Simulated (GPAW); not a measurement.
Crystal: GeS2.

```
CELL_PARAMETERS angstrom
3.48735 0.00000 0.00000
0.00000 3.48735 0.00000
0.00000 0.00000 11.38043
ATOMIC_POSITIONS crystal
Ge 0.50000 0.50000 0.00000
Ge 0.00000 0.00000 0.50000
S 0.50000 0.00000 0.12346
S 0.50000 0.00000 0.62346
S 0.00000 0.50000 0.37654
S 0.00000 0.50000 0.87654
```

Measurements of this composition are mostly on another form, of space group No. 14.

- Program: GPAW 26.7.0
- Task: single point
- Functional: PBE
- Potentials or basis: GPAW PAW data sets (gpaw-data 1.2.1)
- Cutoff: 600 eV
- Basis: pw
- k mesh: 8 × 8 × 3
- Occupations: fermi-dirac, width 0.05 eV
- Spin: no spin polarisation

On this cell: pressure 2.8 GPa; largest force 0.380 eV/Å; band gap on the k mesh 1.14 eV, indirect (least direct gap 1.39 eV).

The same run follows on a disturbed copy (atoms moved at random, drawn with an rms of 0.05 Å):

```
Ge S
1.0
     3.48735    0.00000    0.00000
     0.00000    3.48735    0.00000
     0.00000    0.00000   11.38043
Ge S
2 4
Direct
  0.49437 0.50189 0.99834
  0.99925 0.98242 0.50303
  0.50265 0.00540 0.12594
  0.49769 0.00793 0.62623
  0.99382 0.49643 0.37595
  0.99470 0.51276 0.87797
```

Problem. What changes?

Solution. The energy moves by +4.9 meV/atom; pressure 2.2 GPa; largest force 1.099 eV/Å; band gap on the k mesh 0.94 eV, indirect (least direct gap 1.24 eV).

Forces in eV/Å, atoms in the order of the input:
```
Ge   0.034  0.096  1.094
Ge  -0.064  0.418 -0.523
S   -0.046 -0.077 -0.240
S    0.039 -0.062  0.372
S    0.027 -0.352  0.148
S    0.011 -0.023 -0.851
```

Stress tensor (GPa, compression positive):
```
 3.10  0.01 -0.06
 0.01  1.18  0.41
-0.06  0.41  2.32
```

Caveats: an odd mesh through Γ misses points on the zone boundary, where band edges often lie; this functional lacks dispersion, which binds the layers, so the pressure and a relaxed spacing across them are unreliable (some runs).

Of two timed runs behind this (PBE single point; inputs of 6 atoms), the shorter took 81 s of wall time and the longer 4.2 min, on one thread of Intel Xeon Platinum 8259CL (Skylake/Cascade Lake). The hosts were shared, so the times are rough.
